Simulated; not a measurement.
# HfRu: response to uniaxial strain along c

The task here is to estimate one member of a computed series from the others.

Computed with an electronic-structure code (DFT r2SCAN, scalar-relativistic, plane waves, PAW, unless a step's input says otherwise).

2 further runs of the same task are left out: 2 set aside as unsound or not needed.

## Starting point

The structure is cubic, space group Pm-3m (No. 221). Conventional cell: a = 3.231 Å, b = 3.231 Å, c = 3.231 Å, α = 90.00°, β = 90.00°, γ = 90.00°. Hf (site symmetry m-3m) is surrounded by 8 Ru at 2.80 Å. Around Ru (site symmetry m-3m) lie 8 Hf at 2.80 Å.

Structure file:

```
Hf Ru
1.0
     3.23084    0.00000    0.00000
     0.00000    3.23084    0.00000
     0.00000    0.00000    3.23084
Hf Ru
1 1
Cartesian
  0.0000 0.0000 0.0000
  1.6154 1.6154 1.6154
```

This cell was relaxed beforehand with the same method: volume 16.86 Å³/atom, gap on the mesh none (metal).

The first run:

The input, input.yaml:

```yaml
crystal:
  lattice:
    - [3.2308384861, 0.0, 0.0]
    - [0.0, 3.2308384861, 0.0]
    - [0.0, 0.0, 3.2308384861]
  atoms:
    - { symbol: Hf, position: [0.0, 0.0, 0.0] }
    - { symbol: Ru, position: [0.5, 0.5, 0.5] }
basis:
  ecutwfc: 500
kpoints:
  mp_grid: { grid: [16, 16, 16] }
hamiltonian:
  xc: r2scan
scf:
  occupations: { method: gaussian, width: 0.1 }
output:
  forces: true
  stress: true
  eigenvalues: true
```

The run is started by

```console
$ dft run input.yaml --threads 1 --pin off --max-ram 2560MiB --backend cpu --events-out ev --progress --plain --runs-dir out
```

Steps of the session up to this table: Reference cell for the strains; At -1.0 %; Strain +1.0 %; The cell strained by -2.0 %; The cell strained by +2.0 %; At -3.0 %; Strain +3.0 %.

One table of the session follows, with a row left open; its other results are not shown here.

It belongs to the step «Energy and stress against strain (a metal throughout)». Lengths are those of the vectors of the cell that was run; stresses in GPa:

```
strain (%)  ΔE (meV/atom)  a (Å)  b (Å)  c (Å)
      -3.0           18.0  3.251  3.251  3.134
      -2.0              ?      ?      ?      ?
      -1.0            1.8  3.237  3.237  3.199
      +0.0            0.0  3.231  3.231  3.231
      +1.0            2.0  3.223  3.223  3.263
      +2.0            7.6  3.217  3.217  3.295
      +3.0           16.5  3.210  3.210  3.328
```

Q: Estimate the row for strain (%) = -2.0 from the others.

Worked estimate for «ΔE (meV/atom)». A straight line through the neighbours (-3.0, 18.0) and (-1.0, 1.8) gives 18.0 + (1.8 − 18.0) × (-2.0 + 3.0) / (-1.0 + 3.0) = 9.9; a parabola fitted to 3 rows on both sides gives 7.8.

As computed: ΔE (meV/atom): 7.8; a (Å): 3.244; b (Å): 3.244; c (Å): 3.166. In «ΔE (meV/atom)» the line misses by +2.1 and the parabola by 0.0.

ΔE is over the unstrained cell. Stress in GPa, positive in compression, on the Cartesian axes of the input. 

Wall-clock times with 2 atoms in the input: r2SCAN single point, 14 s; r2SCAN cell relaxation (7 runs), 44 s to 2.8 min each. They ran on one thread of Arm Neoverse V2. This isn't a like-for-like benchmark. The hosts were shared with other jobs. The program was a development build.
